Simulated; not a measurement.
Input file:

```yaml
crystal:
  lattice:
    - [3.8417188846, 0.0, 0.0]
    - [-1.9208594423, 3.3270261483, 0.0]
    - [0.0, 0.0, 6.33293273]
  atoms:
    - { symbol: Ga, position: [0.66666667, 0.33333333, 0.50005449] }
    - { symbol: Ga, position: [0.33333333, 0.66666667, 5.449e-05] }
    - { symbol: P, position: [0.66666667, 0.33333333, 0.87394551] }
    - { symbol: P, position: [0.33333333, 0.66666667, 0.37394551] }
basis:
  ecutwfc: 420
kpoints:
  mp_grid: { grid: [12, 12, 4] }
hamiltonian:
  xc: pbe
scf:
  occupations: { method: gaussian, width: 0.02 }
output:
  forces: true
  stress: true
  eigenvalues: true
relax:
  adjacent_minimum: "off"
  f_tol: 0.005
  max_steps: 80
  cell: { stress_tol: 0.05 }
```

Command:
```bash
dft run input.yaml --threads 1 --pin off --max-ram 2560MiB --backend cpu --events-out ev --progress --plain --runs-dir out
```

Theory: DFT PBE, scalar-relativistic, plane waves, PAW.

Abridged output:

```
Pseudopotentials: kind: paw
Pseudopotential: Ga, paw, valence charge 13, recommended cutoff 420 eV (normal)
Pseudopotential: P, paw, valence charge 5, recommended cutoff 420 eV (normal)
Functional definition: PBE
Crystal: 4 atoms, lattice volume = 80.944 Å³
Basis set: ecut = 420 eV, 1581 PW (Γ), exchange–correlation on 54×54×90 points (8 copies of the dense FFT grid, shifted against one another)
Bands: 22, of which v1, the nominal top of the filled ones, is band 18 counted from 1 (17 counted from 0)
Symmetry: 12 space group operations
Space group: P63mc (ITA 186), of the structure as read, at distance tolerance 4.3e-5 Å
k-points: 57 of 576 (time reversal used)
Initial density: superposition of atomic densities (neutral atoms: chi_scale 0, normalization atom), corrected by the library's trained network
Initial wavefunctions: pseudopotential atomic-orbital guess
Functional: x = pbe(κ = 0.804, μ = 0.21951497), c = pbe(β = 0.06672455)
SCF iter   1: F=—  HF=-9079.066934 eV  |F-HF|=—  |Δ(HF+E_count)|=         —  Δρ=1.46e-3  dr2=2.55e-3  ethr=1.77e-3  ⟨swp⟩=6.5  Hψ=6469  notcnv=0
SCF iter   2: F=—  HF=-9079.063559 eV  |F-HF|=—  |Δ(HF+E_count)|=   3.38e-3  Δρ=9.61e-4  dr2=5.73e-4  ethr=7.08e-6  ⟨swp⟩=2.7  Hψ=3054  notcnv=0
SCF iter   3: F=—  HF=-9079.063418 eV  |F-HF|=—  |Δ(HF+E_count)|=   1.41e-4  Δρ=3.78e-4  dr2=1.61e-4  ethr=1.59e-6  ⟨swp⟩=2.0  Hψ=1845  notcnv=0
SCF iter   4: F=—  HF=-9079.063470 eV  |F-HF|=—  |Δ(HF+E_count)|=   5.17e-5  Δρ=1.92e-4  dr2=4.69e-5  ethr=4.47e-7  ⟨swp⟩=2.1  Hψ=1467  notcnv=0
SCF iter   5: F=—  HF=-9079.063495 eV  |F-HF|=—  |Δ(HF+E_count)|=   2.56e-5  Δρ=7.73e-5  dr2=5.18e-6  ethr=1.30e-7  ⟨swp⟩=2.0  Hψ=1708  notcnv=0
SCF iter   6: F=—  HF=-9079.063498 eV  |F-HF|=—  |Δ(HF+E_count)|=   2.81e-6  Δρ=8.65e-6  dr2=1.05e-7  ethr=1.44e-8  ⟨swp⟩=3.0  Hψ=2527  notcnv=0
SCF iter   7: F=-9079.063498 eV  HF=-9079.063498 eV  |F-HF|=5.08e-9  |Δ(HF+E_count)|=   6.61e-8  Δρ=1.58e-6  dr2=2.28e-9  ethr=2.78e-10  ⟨swp⟩=6.2  Hψ=5742  notcnv=0
SCF 1 converged in 7 iterations: F = -9079.063498 eV  dr2 = 2.28e-9
relax step   1: F+E_penalty+E_count = -9079.06349816 eV  Δ(F+E_penalty+E_count) = +0.000e0 eV  max|allowed force component| = 2.798e-3 eV/Å  Δτ_max = 0.0000 Å  P = +2.497 GPa  Ω = 80.944 Å³  (7 SCF iters, dr2 threshold 1.00e-7 eV, accepted)
Crystal: 4 atoms, lattice volume = 82.689 Å³
Basis set: ecut = 420 eV, 1641 PW (Γ), exchange–correlation on 54×54×90 points (8 copies of the dense FFT grid, shifted against one another)
Initial density: handed on by an earlier stage of this run
Initial wavefunctions: those handed on with the density
SCF iter   1: F=—  HF=-9079.080558 eV  |F-HF|=—  |Δ(HF+E_count)|=         —  Δρ=1.05e-3  dr2=1.32e-3  ethr=3.69e-6  ⟨swp⟩=2.2  Hψ=7739  notcnv=0
SCF iter   2: F=—  HF=-9079.080327 eV  |F-HF|=—  |Δ(HF+E_count)|=   2.31e-4  Δρ=5.75e-4  dr2=3.90e-4  ethr=3.66e-6  ⟨swp⟩=2.0  Hψ=1652  notcnv=0
SCF iter   3: F=—  HF=-9079.080327 eV  |F-HF|=—  |Δ(HF+E_count)|=   5.10e-8  Δρ=1.67e-4  dr2=2.70e-5  ethr=1.08e-6  ⟨swp⟩=2.9  Hψ=2233  notcnv=0
SCF iter   4: F=—  HF=-9079.080337 eV  |F-HF|=—  |Δ(HF+E_count)|=   9.68e-6  Δρ=9.45e-5  dr2=7.87e-6  ethr=7.50e-8  ⟨swp⟩=2.0  Hψ=2280  notcnv=0
SCF iter   5: F=—  HF=-9079.080338 eV  |F-HF|=—  |Δ(HF+E_count)|=   1.54e-6  Δρ=2.93e-5  dr2=7.55e-7  ethr=2.18e-8  ⟨swp⟩=2.0  Hψ=2278  notcnv=0
SCF iter   6: F=-9079.080340 eV  HF=-9079.080340 eV  |F-HF|=6.59e-8  |Δ(HF+E_count)|=   1.79e-6  Δρ=4.82e-6  dr2=2.05e-8  ethr=1.11e-9  ⟨swp⟩=7.1  Hψ=5992  notcnv=0
SCF 2 converged in 6 iterations: F = -9079.080340 eV  dr2 = 2.05e-8
relax step   2: F+E_penalty+E_count = -9079.08034021 eV  Δ(F+E_penalty+E_count) = -1.684e-2 eV  max|allowed force component| = 4.648e-4 eV/Å  Δτ_max = 0.0004 Å  P = +0.713 GPa  Ω = 82.689 Å³  energy of the carried Pulay correction = -4.449e-4 eV  (6 SCF iters, dr2 threshold 4.00e-7 eV, accepted)
Crystal: 4 atoms, lattice volume = 83.407 Å³
Basis set: ecut = 420 eV, 1665 PW (Γ), exchange–correlation on 54×54×90 points (8 copies of the dense FFT grid, shifted against one another)
SCF iter   1: F=—  HF=-9079.081853 eV  |F-HF|=—  |Δ(HF+E_count)|=         —  Δρ=4.14e-4  dr2=2.10e-4  ethr=6.06e-7  ⟨swp⟩=2.9  Hψ=7377  notcnv=0
SCF iter   2: F=—  HF=-9079.081825 eV  |F-HF|=—  |Δ(HF+E_count)|=   2.89e-5  Δρ=2.30e-4  dr2=6.36e-5  ethr=5.82e-7  ⟨swp⟩=1.8  Hψ=1595  notcnv=0
SCF iter   3: F=—  HF=-9079.081824 eV  |F-HF|=—  |Δ(HF+E_count)|=   7.50e-7  Δρ=5.69e-5  dr2=3.70e-6  ethr=1.77e-7  ⟨swp⟩=2.4  Hψ=1649  notcnv=0
SCF iter   4: F=—  HF=-9079.081826 eV  |F-HF|=—  |Δ(HF+E_count)|=   2.65e-6  Δρ=3.57e-5  dr2=9.98e-7  ethr=1.03e-8  ⟨swp⟩=2.0  Hψ=2278  notcnv=0
SCF iter   5: F=-9079.081827 eV  HF=-9079.081826 eV  |F-HF|=2.11e-7  |Δ(HF+E_count)|=   2.99e-8  Δρ=1.15e-5  dr2=1.06e-7  ethr=1.11e-9  ⟨swp⟩=6.9  Hψ=6392  notcnv=0
SCF 3 converged in 5 iterations: F = -9079.081827 eV  dr2 = 1.06e-7
relax step   3: F+E_penalty+E_count = -9079.08182668 eV  Δ(F+E_penalty+E_count) = -1.486e-3 eV  max|allowed force component| = 4.044e-4 eV/Å  Δτ_max = 0.0003 Å  P = +0.036 GPa  Ω = 83.407 Å³  energy of the carried Pulay correction = -6.254e-4 eV  (5 SCF iters, dr2 threshold 4.00e-7 eV, accepted)
Initial wavefunctions: pseudopotential atomic-orbital guess (no wavefunctions were taken with the density)
SCF iter   1: F=—  HF=-9079.079125 eV  |F-HF|=—  |Δ(HF+E_count)|=         —  Δρ=4.28e-4  dr2=3.71e-6  ethr=6.37e-7  ⟨swp⟩=3.6  Hψ=9916  notcnv=0
SCF iter   2: F=—  HF=-9079.081629 eV  |F-HF|=—  |Δ(HF+E_count)|=   2.50e-3  Δρ=2.17e-4  dr2=1.12e-6  ethr=1.03e-8  ⟨swp⟩=2.8  Hψ=2446  notcnv=0
SCF iter   3: F=—  HF=-9079.082463 eV  |F-HF|=—  |Δ(HF+E_count)|=   8.34e-4  Δρ=2.86e-5  dr2=7.82e-8  ethr=3.11e-9  ⟨swp⟩=2.9  Hψ=2453  notcnv=0
SCF iter   4: F=—  HF=-9079.082477 eV  |F-HF|=—  |Δ(HF+E_count)|=   1.40e-5  Δρ=4.84e-6  dr2=1.91e-8  ethr=2.17e-10  ⟨swp⟩=2.0  Hψ=2296  notcnv=0
SCF iter   5: F=—  HF=-9079.082477 eV  |F-HF|=—  |Δ(HF+E_count)|=   1.98e-8  Δρ=1.94e-6  dr2=6.42e-9  ethr=5.29e-11  ⟨swp⟩=2.0  Hψ=2220  notcnv=0
SCF iter   6: F=—  HF=-9079.082477 eV  |F-HF|=—  |Δ(HF+E_count)|=   1.01e-8  Δρ=8.44e-7  dr2=1.23e-9  ethr=1.78e-11  ⟨swp⟩=2.0  Hψ=1695  notcnv=0
SCF iter   7: F=-9079.082477 eV  HF=-9079.082477 eV  |F-HF|=2.18e-11  |Δ(HF+E_count)|=   3.03e-9  Δρ=1.35e-7  dr2=2.81e-11  ethr=1.00e-12  ⟨swp⟩=4.9  Hψ=6220  notcnv=0
SCF 4 converged in 7 iterations: F = -9079.082477 eV  dr2 = 2.81e-11
SCF converged after 7 iterations
Free energy (F): -9079.082477 eV
Harris-Foulkes:  -9079.082477 eV  (|F-HF|=2.18e-11)
Internal energy: -9079.082477 eV  (E = F + TS)
E sigma→0 (E₀):  -9079.082477 eV
Fermi energy:    7.450089 eV
--- Per-component energies (eV) ---
  E_band       = -127.405661
  E_kinetic    = 370.818797
  E_local      = -4445.682333  (includes V_loc(G=0)·N_el)
  E_nonlocal   = 917.739769
  E_hartree    = 2052.725551
  E_xc         = -260.612143
  E_vxc        = -236.814035  (∫ρ·V_xc dr)
  E_paw        = -5117.225429  (= ΣΔE_a)
  E_vpaw       = -838.918859  (= ΣTr[D̂ρ^β])
  E_aug_tail   = -0.000209  (compensation charges beyond the density's cutoff)
  E_ewald      = -2596.846481
  E_smearing   =  0.000000  (= −TS)
--- Forces (eV/Å), atoms counted from 1 ---
  atom   1  Ga     0.00000000     0.00000000     0.00039762
  atom   2  Ga     0.00000000     0.00000000     0.00039762
  atom   3  P      0.00000000     0.00000000    -0.00039754
  atom   4  P      0.00000000     0.00000000    -0.00039754
--- Stress (GPa, compression-positive) ---
        0.037112       0.000000       0.000000
        0.000000       0.037112       0.000000
        0.000000       0.000000       0.043896
  P = ⅓ Tr σ = 0.0394 GPa (0.394 kbar)
--- Band table (eV; the first three rows and the last of 57) ---
  k-point 0: bands = ["-7.8469", "-7.7734", "-7.7695", "-7.7695", "-7.7564", "-7.7564", "-7.6917", "-7.6917", "-7.6733", "-7.6733", "-5.5684", "-3.6094", "0.2363", "5.6127", "5.6127", "6.6406", "6.8066", "6.8066", "8.0934", "8.4082", "10.4724", "10.4724"]
  k-point 1: bands = ["-7.8367", "-7.7848", "-7.7680", "-7.7680", "-7.7587", "-7.7587", "-7.6886", "-7.6886", "-7.6756", "-7.6756", "-5.3757", "-4.0682", "1.0554", "5.0240", "5.7543", "5.7543", "6.5862", "6.5862", "8.2919", "9.3258", "10.6799", "10.6799"]
  k-point 2: bands = ["-7.8113", "-7.8113", "-7.7638", "-7.7638", "-7.7638", "-7.7638", "-7.6817", "-7.6817", "-7.6817", "-7.6817", "-4.8284", "-4.8284", "2.8640", "2.8640", "6.1333", "6.1333", "6.1333", "6.1333", "8.8493", "8.8493", "11.2222", "11.2222"]
  k-point 56: bands = ["-7.8583", "-7.8583", "-7.7379", "-7.7379", "-7.7343", "-7.7343", "-7.6860", "-7.6860", "-7.6842", "-7.6842", "-2.9084", "-2.9084", "0.2548", "0.2548", "3.0062", "3.0062", "5.1348", "5.1348", "9.2529", "9.2529", "11.6436", "11.6436"]
--- Relaxed structure (3 steps of the walk, 3 accepted, 1 SCFs on fresh bases) ---
  F+E_penalty+E_count = -9079.08247715 eV   max|allowed force component| = 3.976e-4 eV/Å   (the final SCF, on the basis selected at the relaxed cell)
  cell:  # Å, volume = 83.4066 Å³
    - [3.88109746, 0.0, 0.0]
    - [-1.94054873, 3.36112899, 0.0]
    - [0.0, 0.0, 6.39382540]
  atoms:
    - { symbol: Ga, position: [0.66666666, 0.33333333, 0.49995033] }
    - { symbol: Ga, position: [0.33333333, 0.66666666, -4.96604275e-5] }
    - { symbol: P, position: [0.66666666, 0.33333333, 0.87404966] }
    - { symbol: P, position: [0.33333333, 0.66666666, 0.37404966] }
```

The relaxation met its thresholds.

It took 46 s on 1 thread of Arm Neoverse V1 (shared host), peak memory 0.37 GiB.